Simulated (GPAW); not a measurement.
Runs of GPAW 26.7.0 on TaSe2. It takes space group P-3m1 (No. 164, trigonal). The conventional cell has a = 3.510 Å, b = 3.510 Å, c = 6.600 Å, α = 90.00°, β = 90.00°, γ = 120.00°. Around Ta (site symmetry -3m) lie 6 Se at 2.60 Å. Se (site symmetry 3m) has 3 Ta at 2.60 Å as nearest neighbours. The cell is a database's computed one.

```tsv
task	level	potentials or basis	cell	optimizer	fmax	max steps	target pressure	convergence	gap on the mesh (eV)	pressure (GPa)	relaxed volume (Å³/atom)	largest force (eV/Å)
relaxation of cell and atoms	RPBE+D3(BJ)	the program's PAW data sets (release 1.2.1) made for this functional, pw	relaxed to 5 GPa	BFGS	0.02 eV/Å	60	5 GPa	density=1e-05 forces=0.0001	none	5.0	-	-
relaxation of cell and atoms	PBEsol+D4	PAW data sets generated in the run's folder for this functional, pw	relaxed	FIRE	0.01 eV/Å	40	-	density=1e-05 forces=0.0001	none	0.0	20.42	0.01
relaxation of cell and atoms	PBEsol+D3(BJ)	PAW data sets generated in the run's folder for this functional, pw	relaxed	BFGS	0.02 eV/Å	40	-	density=1e-05 forces=0.0001	none	0.0	(a)	0.01
relaxation of cell and atoms	RPBE+D4	the program's PAW data sets (release 1.2.1) made for this functional, pw	relaxed	LBFGS	0.02 eV/Å	40	-	density=1e-05 forces=0.0001	none	0.0	(b)	-
band structure	r2SCAN	GPAW PAW data sets (gpaw-data 1.2.1), pw	as given	-	-	-	-	-	-	0.0	-	0.03
relaxation of cell and atoms	BLYP	PAW data sets generated in the run's folder for this functional, pw	relaxed	FIRE	0.05 eV/Å	60	-	density=1e-05 forces=0.0001	none	-0.1	28.57	0.01
relaxation of cell and atoms	revPBE+D3(BJ)	the program's PAW data sets (release 1.2.1) made for this functional, pw	relaxed to 2 GPa	LBFGS	0.02 eV/Å	40	2 GPa	density=1e-05 forces=0.0001	none	1.9	-	0.01
```

Alike in all rows: no spin polarisation; k mesh 9 × 9 × 4; cutoff (eV) 600; smearing fermi-dirac 0.05 eV.

**Question.** Estimate the missing entries.

**Answer.** (a) 19.66; (b) 20.82.

Caveats: the real-space grid changes only in steps as the cell moves (some runs); the volume moved by over 15 % at a fixed basis, so the end points are rough (some runs); the PAW data sets were made with another functional, which shifts forces and pressure a little (some runs); spin-orbit coupling is left out, which moves the levels of the heavy elements (some runs); this functional lacks dispersion, which binds the layers, so the pressure and a relaxed spacing across them are unreliable, and here the layers came unbound (some runs).

A k mesh can miss the band edges, and the runs leave out spin-orbit coupling on Se, Ta.

A gap of «none» marks a metal or a gap under the smearing width.

Runs at the PBE level aren't shown here.

Wall-clock times with 3 atoms in the input: r2SCAN band structure, 3.7 min; RPBE+D3(BJ) cell relaxation, 4.8 min; revPBE+D3(BJ) cell relaxation, 6.2 min; PBEsol+D3(BJ) cell relaxation, 7.1 min; RPBE+D4 cell relaxation, 15 min; BLYP cell relaxation, 24 min; PBEsol+D4 cell relaxation, 28 min. They ran on one thread of Arm Neoverse V1 or Intel Xeon Platinum 8488C (Sapphire Rapids). The times give a sense of scale, and aren't a controlled comparison. The hosts were shared with other jobs, which can slow a run.
